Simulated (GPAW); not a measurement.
Crystal: I.

```
CELL_PARAMETERS angstrom
3.63503 -2.39502 0.00000
3.63503 2.39502 0.00000
0.00000 0.00000 9.79344
ATOMIC_POSITIONS crystal
I 0.64930 0.35070 0.38440
I 0.14930 0.85070 0.11560
I 0.35070 0.64930 0.61560
I 0.85070 0.14930 0.88440
```

* Program: GPAW 26.7.0
* Task: relaxation of cell and atoms
* Functional: PBEsol
* Dispersion: D3
* Potentials or basis: PAW data sets generated in the run's folder for this functional
* Cutoff: 600 eV
* Basis: pw
* k mesh: 5 × 5 × 2
* Occupations: fermi-dirac, width 0.05 eV
* Spin: no spin polarisation

At the start: pressure -0.4 GPa; volume 42.63 Å³/atom.

**Question.** How do energy, volume and symmetry change on relaxing?

**Answer.** Over 23 steps the energy falls by 69.7 meV/atom and the volume is 37.56 Å³/atom (-11.9 %); space group Cmce (No. 64, to 0.05 Å).

Step by step:
```tsv
step	energy change (eV)	largest force (eV/Å)	pressure (GPa)	volume (Å³)
1	0.0000	0.8911	-0.37	170.52
2	-0.0411	0.6608	-0.79	170.34
3	-0.1165	0.1293	-1.71	168.78
4	-0.1414	0.0594	-1.91	166.99
5	-0.1730	0.2567	-1.83	163.13
6	-0.1963	0.3490	-1.39	159.42
7	-0.2231	0.3190	-0.63	155.68
8	-0.2394	0.1842	0.07	153.63
9	-0.2419	0.1698	0.07	153.71
10	-0.2509	0.1653	0.06	153.42
11	-0.2615	0.1693	0.04	152.15
12	-0.2694	0.1229	0.04	150.27
13	-0.2724	0.0471	0.05	149.16
14	-0.2730	0.0128	0.06	148.91
15	-0.2731	0.0145	0.06	148.91
16	-0.2740	0.0423	0.06	149.00
17	-0.2753	0.0659	0.04	149.27
18	-0.2772	0.0688	0.00	149.85
19	-0.2783	0.0364	-0.03	150.34
20	-0.2785	0.0122	-0.04	150.47
21	-0.2786	0.0110	-0.03	150.44
22	-0.2786	0.0143	-0.03	150.38
23	-0.2788	0.0204	-0.02	150.24
```

Final structure:
```
I
1.0
     3.59034   -2.18053    0.00000
     3.59034    2.18053    0.00000
     0.00000   -0.00001    9.59509
I
4
Direct
  0.67557 0.32443 0.37681
  0.17557 0.82443 0.12319
  0.32443 0.67557 0.62319
  0.82443 0.17557 0.87681
```

Caveat: the real-space grid changes only in steps as the cell moves.

A run of the PBEsol+D3 cell relaxation behind this (4 atoms in its input) needed 6.6 min on one thread of Intel Xeon 6975P-C (Granite Rapids). The host was shared with other jobs, which can slow a run.
